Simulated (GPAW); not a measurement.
# Ir (Fm-3m) in GPAW: a series of runs, part 2 of 2

GPAW 26.7.0. Earlier steps stand in the parts before.

**3. Relaxation of cell and atoms, PBEsol+D4**

File run.py:

```python
from ase.calculators.mixing import SumCalculator
from ase.filters import FrechetCellFilter
from ase.io import read, write
from ase.optimize import LBFGS
from dftd4.ase import DFTD4
from gpaw import GPAW, PW, setup_paths

setup_paths.insert(0, '.')

atoms = read('Ir.xyz')

calc = GPAW(mode=PW(600),
            xc='PBEsol',
            kpts={'size': (12, 12, 12), 'gamma': True},
            occupations={'name': 'fermi-dirac', 'width': 0.05},
            nbands=16,
            convergence={'density': 1e-05, 'forces': 0.0001},
            maxiter=150,
            txt='gpaw.txt')
atoms.calc = SumCalculator([calc, DFTD4(method='pbesol')])
opt = LBFGS(FrechetCellFilter(atoms), trajectory='relax.traj', logfile='-')
done = opt.run(fmax=0.05, steps=40)
calc.write('gs.gpw')
write('result.traj', atoms)
print('Converged:', done)
print('Cell:', atoms.cell.cellpar().round(4))
print('Volume:', round(atoms.get_volume(), 4))
print(atoms.get_scaled_positions().round(5))
```

File Ir.xyz:

```xyz
1
Lattice="0.0000000000 1.9156000000 1.9156000000 1.9156000000 0.0000000000 1.9156000000 1.9156000000 1.9156000000 0.0000000000" Properties=species:S:1:pos:R:3 pbc="T T T"
Ir     0.0000000000      0.0000000000      0.0000000000
```

Potentials or basis: PAW data sets generated in the run's folder for this functional, pw.

Launch:

```bash
$ gpaw-setup -f PBEsol Ir
$ OMP_NUM_THREADS=1 python run.py
```

gpaw.txt:

```text
__  _  _
 | _ |_)|_||  |
 |__||  | ||/\| - 26.7.0

Input parameters:
  mode=PW(ecut=600.0),
  convergence={'density': 1e-05, 'forces': 0.0001},
  kpts=MonkhorstPack(size=(12, 12, 12), gamma=True),
  maxiter=150,
  nbands=16,
  occupations=Occupations(name='fermi-dirac', width=0.05),
  xc=XC(name='PBEsol')

Diagonalizing LCAO Hamiltonian
Converting LCAO to pw mode

       Ir

Atoms  # Å, Bohr magnetons
|   | symbol |        x |        y |        z |    initial magnetic moments |
|---|--------|----------|----------|----------|-----------------------------|
| 0 |     Ir | 0.000000 | 0.000000 | 0.000000 | ( 0.0000,  0.0000,  0.0000) |

Unit cell  # Å
| periodic |        x |        y |        z |  lengths |    angles |
|----------|----------|----------|----------|----------|-----------|
|      yes | 0.000000 | 1.915600 | 1.915600 | 2.709068 | 60.000000 |
|      yes | 1.915600 | 0.000000 | 1.915600 | 2.709068 | 60.000000 |
|      yes | 1.915600 | 1.915600 | 0.000000 | 2.709068 | 60.000000 |

Number of symmetries: 48
Symmetry operations  # r_c * U_cc + t_c -> r_c
|    | kind |            matrix            |
|----|------|------------------------------|
|  0 |  σ   |  1, 0, 0,  1, 0,-1,  1,-1, 0 |
|  1 |  C2  |  1, 0, 0,  1,-1, 0,  1, 0,-1 |
|  2 |  E   |  1, 0, 0,  0, 1, 0,  0, 0, 1 |
|  3 |  σ   |  1, 0, 0,  0, 0, 1,  0, 1, 0 |
|  4 |  C4  |  1, 0,-1,  1, 0, 0,  1,-1, 0 |
|  5 |  S6  |  1, 0,-1,  1,-1, 0,  1, 0, 0 |
|  6 |  σ   |  1, 0,-1,  0, 1,-1,  0, 0,-1 |
|  7 |  C3  |  1, 0,-1,  0, 0,-1,  0, 1,-1 |
|  8 |  S6  |  1,-1, 0,  1, 0, 0,  1, 0,-1 |
[... 149 lines left out ...]
SCF iterations
|iter     | |      energy | eigst |  dens |force |
|---------|-|-------------|-------|-------|------|
|iter:   1| |  -10.445916 | +0.11 |       |      |
|iter:   2| |  -10.426325 | -2.87 | -1.43 |      |
|iter:   3| |  -10.356315 | -2.56 | -1.47 |      |
|iter:   4| |  -10.363839 | -3.46 | -2.13 |      |
|iter:   5| |  -10.367586 | -3.26 | -2.41 |      |
|iter:   6| |  -10.367597c| -5.93 | -3.67 |      |
|iter:   7| |  -10.367598c| -6.40 | -3.93 |      |
|iter:   8| |  -10.367598c| -7.92c| -5.49c|      |
|iter:   9| |  -10.367598c| -8.77c| -5.96c|-23.17c|

Converged in 9 steps
Energy contributions relative to reference atoms: (reference = -484347.881821)

Energy contributions:
  Kinetic:           2.983943
[... 239 lines left out ...]
Converged in 9 steps
Energy contributions relative to reference atoms: (reference = -484347.881821)

Energy contributions:
  Kinetic:           7.535643
  Coulomb:          -6.515340
  Zero:             -0.255169
  External:          0.000000
  Xc:              -11.121638
  Entropy:          -0.004465
  Spinorbit:         0.000000
  ----------------------------
  Free energy:     -10.360970
  Extrapolated:    -10.358737
[... 24 lines left out ...]
No gap
No difference between direct/indirect transitions

Stress tensor  # eV/Ang^3
|         x |         y |         z |
|-----------|-----------|-----------|
| -0.058406 | -0.000000 | -0.000000 |
| -0.000000 | -0.058406 |  0.000000 |
| -0.000000 |  0.000000 | -0.058406 |

Forces  # eV/Ang
|       x |       y |       z |
|---------|---------|---------|
| 0.00000 | 0.00000 | 0.00000 |  # Ir   0

Interpolating wave functions to new cell

       Ir

Atoms  # Å, Bohr magnetons
|   | symbol |        x |         y |         z |    initial magnetic moments |
|---|--------|----------|-----------|-----------|-----------------------------|
| 0 |     Ir | 0.000000 | -0.000000 | -0.000000 | ( 0.0000,  0.0000,  0.0000) |

Unit cell  # Å
| periodic |        x |        y |        z |  lengths |    angles |
|----------|----------|----------|----------|----------|-----------|
|      yes | 0.000000 | 1.903558 | 1.903558 | 2.692038 | 60.000000 |
|      yes | 1.903558 | 0.000000 | 1.903558 | 2.692038 | 60.000000 |
|      yes | 1.903558 | 1.903558 | 0.000000 | 2.692038 | 60.000000 |

Number of symmetries: 48
Symmetry operations  # r_c * U_cc + t_c -> r_c
|    | kind |            matrix            |
|----|------|------------------------------|
|  0 |  σ   |  1, 0, 0,  1, 0,-1,  1,-1, 0 |
|  1 |  C2  |  1, 0, 0,  1,-1, 0,  1, 0,-1 |
|  2 |  E   |  1, 0, 0,  0, 1, 0,  0, 0, 1 |
|  3 |  σ   |  1, 0, 0,  0, 0, 1,  0, 1, 0 |
|  4 |  C4  |  1, 0,-1,  1, 0, 0,  1,-1, 0 |
|  5 |  S6  |  1, 0,-1,  1,-1, 0,  1, 0, 0 |
|  6 |  σ   |  1, 0,-1,  0, 1,-1,  0, 0,-1 |
|  7 |  C3  |  1, 0,-1,  0, 0,-1,  0, 1,-1 |
|  8 |  S6  |  1,-1, 0,  1, 0, 0,  1, 0,-1 |
[... 149 lines left out ...]
SCF iterations
|iter     | |      energy | eigst |  dens |force |
|---------|-|-------------|-------|-------|------|
|iter:   1| |  -10.367451 | -2.22 |       |      |
|iter:   2| |  -10.366828 | -5.32 | -2.25 |      |
|iter:   3| |  -10.364462c| -4.33 | -2.30 |      |
|iter:   4| |  -10.364541c| -5.36 | -3.17 |      |
|iter:   5| |  -10.364588c| -5.15 | -3.49 |      |
|iter:   6| |  -10.364588c| -8.08c| -4.62 |      |
|iter:   7| |  -10.364588c| -7.65c| -4.91 |      |
|iter:   8| |  -10.364588c| -8.78c| -6.32c|      |
|iter:   9| |  -10.364588c| -9.50c| -6.85c|-25.03c|

Converged in 9 steps
Energy contributions relative to reference atoms: (reference = -484347.881821)

Energy contributions:
  Kinetic:           6.021131
  Coulomb:          -5.223444
  Zero:             -0.250699
  External:          0.000000
  Xc:              -10.909306
  Entropy:          -0.004540
  Spinorbit:         0.000000
  ----------------------------
  Free energy:     -10.366858
  Extrapolated:    -10.364588
[... 24 lines left out ...]
No gap
No difference between direct/indirect transitions

Stress tensor  # eV/Ang^3
|         x |         y |         z |
|-----------|-----------|-----------|
| -0.034499 | -0.000000 | -0.000000 |
| -0.000000 | -0.034499 |  0.000000 |
| -0.000000 |  0.000000 | -0.034499 |

Forces  # eV/Ang
|        x |        y |        z |
|----------|----------|----------|
| -0.00000 | -0.00000 | -0.00000 |  # Ir   0

# Writing to gs.gpw (mode='')
```

stdout:

```text
Step          Energy          fmax
LBFGS:    0      -10.909384        0.651753
LBFGS:    1      -10.914047        0.310573
LBFGS:    2      -10.915513        0.008875
Converged: True
Cell: [ 2.692  2.692  2.692 60.    60.    60.   ]
Volume: 13.7952
[[0. 0. 0.]]
```

Hardware: 1 thread of Arm Neoverse V2, shared host.

Results:

```
Free energy                            : -10.9178 eV
Relaxed volume                         : 13.80 Å³/atom
Relaxed cell                           : a = 2.692 Å, b = 2.692 Å, c = 2.692 Å, α = 60.00°, β = 60.00°, γ = 60.00°
Space group after relaxing (to 0.05 Å) : Fm-3m (No. 225)
Energy gained by relaxing              : 6.1 meV/atom
Ionic steps                            : 3
Pressure after relaxing                : -0.1 GPa
Band gap on the k mesh                 : none (metal or under the smearing width)
Dispersion energy per atom             : -0.551 eV
```

The path:
```csv
step,energy change (eV),largest force (eV/Å),pressure (GPa),volume (Å³)
1,0.0000,0.0000,-7.43,14.06
2,-0.0047,0.0000,3.64,13.67
3,-0.0061,0.0000,-0.10,13.80
```

Final structure:
```
Ir
1.0
     0.00000    1.90356    1.90356
     1.90356    0.00000    1.90356
     1.90356    1.90356    0.00000
Ir
1
Direct
  0.00000 0.00000 0.00000
```

Levels at points of the mesh, in eV from the Fermi level:
```csv
k point,band 5,band 6,band 7,band 8,band 9,band 10
"(0.00, 0.00, 0.00)",-4.08,-4.08,-4.08,-1.27,-1.27,13.84
"(0.50, 0.50, 0.00)",-7.64,0.89,1.52,1.52,1.61,10.86
"(0.50, 0.50, 0.50)",-4.19,-4.19,-0.91,0.91,0.91,7.51
```

Caveat: the real-space grid changes only in steps as the cell moves; pairwise dispersion overbinds metals, which lowers pressure and volume.

**4. Relaxation of cell and atoms, RPBE+D3(BJ)**

File run.py:

```python
from ase.calculators.mixing import SumCalculator
from ase.filters import FrechetCellFilter
from ase.io import read, write
from ase.optimize import BFGS
from dftd3.ase import DFTD3
from gpaw import GPAW, PW

atoms = read('POSCAR')

calc = GPAW(mode=PW(600),
            xc='RPBE',
            kpts={'size': (12, 12, 12), 'gamma': True},
            occupations={'name': 'fermi-dirac', 'width': 0.05},
            nbands=16,
            convergence={'density': 1e-05, 'forces': 0.0001},
            maxiter=150,
            txt='gpaw.txt')
atoms.calc = SumCalculator([calc, DFTD3(method='rpbe', damping='d3bj')])
opt = BFGS(FrechetCellFilter(atoms), trajectory='relax.traj', logfile='-')
done = opt.run(fmax=0.01, steps=60)
calc.write('gs.gpw')
write('result.traj', atoms)
print('Converged:', done)
print('Cell:', atoms.cell.cellpar().round(4))
print('Volume:', round(atoms.get_volume(), 4))
print(atoms.get_scaled_positions().round(5))
```

File POSCAR:

```
Ir
1.0
    0.0000000000      1.9156000000      1.9156000000
    1.9156000000      0.0000000000      1.9156000000
    1.9156000000      1.9156000000      0.0000000000
Ir
1
Direct
    0.0000000000      0.0000000000      0.0000000000
```

Potentials or basis: the program's PAW data sets (release 1.2.1) made for this functional, pw.

Launch:

```bash
$ OMP_NUM_THREADS=1 python run.py
```

It converged, with:

* Free energy: -13.1116 eV
* Relaxed volume: 12.95 Å³/atom
* Relaxed cell: a = 2.636 Å, b = 2.636 Å, c = 2.636 Å, α = 60.00°, β = 60.00°, γ = 60.00°
* Space group after relaxing (to 0.05 Å): Fm-3m (No. 225)
* Energy gained by relaxing: 127.9 meV/atom
* Ionic steps: 5
* Pressure after relaxing: 0.0 GPa
* Band gap on the k mesh: none (metal or under the smearing width)
* Dispersion energy per atom: -4.583 eV

Step by step:
```csv
step,energy change (eV),largest force (eV/Å),pressure (GPa),volume (Å³)
1,0.0000,0.0000,-34.21,14.06
2,-0.0823,0.0000,25.93,12.36
3,-0.1274,0.0000,-2.65,13.01
4,-0.1279,0.0000,-0.16,12.95
5,-0.1279,0.0000,0.00,12.95
```

Final structure:
```
Ir
1.0
     0.00000    1.86363    1.86363
     1.86363    0.00000    1.86363
     1.86363    1.86363    0.00000
Ir
1
Direct
  0.00000 0.00000 0.00000
```

Levels at points of the mesh, in eV from the Fermi level:
| k point | band 5 | band 6 | band 7 | band 8 | band 9 | band 10 |
| --- | --- | --- | --- | --- | --- | --- |
| (0.00, 0.00, 0.00) | -4.47 | -4.47 | -4.47 | -1.41 | -1.41 | 13.72 |
| (0.50, 0.50, 0.00) | -8.37 | 0.97 | 1.69 | 1.70 | 1.70 | 11.87 |
| (0.50, 0.50, 0.50) | -4.62 | -4.62 | -1.01 | 1.01 | 1.01 | 8.27 |

Caveat: the real-space grid changes only in steps as the cell moves; pairwise dispersion overbinds metals, which lowers pressure and volume.

**5. Overview**

| level | potentials or basis | optimizer | fmax | max steps | gap on the mesh (eV) | pressure (GPa) | relaxed volume (Å³/atom) |
| --- | --- | --- | --- | --- | --- | --- | --- |
| PBEsol+D3(BJ) | PAW data sets generated in the run's folder for this functional, pw | FIRE | 0.02 eV/Å | 60 | none | 0.2 | 13.69 |
| PBEsol+D4 | PAW data sets generated in the run's folder for this functional, pw | LBFGS | 0.05 eV/Å | 40 | none | -0.1 | 13.80 |
| RPBE+D3(BJ) | the program's PAW data sets (release 1.2.1) made for this functional, pw | BFGS | 0.01 eV/Å | 60 | none | 0.0 | 12.95 |

Alike in all rows: task relaxation of cell and atoms; no spin polarisation; cell relaxed; k mesh 12 × 12 × 12; cutoff (eV) 600; smearing fermi-dirac 0.05 eV.

Caveats: the real-space grid changes only in steps as the cell moves; pairwise dispersion overbinds metals, which lowers pressure and volume.

Total energies depend on the potentials used, so only differences within one code and one set of settings carry meaning.
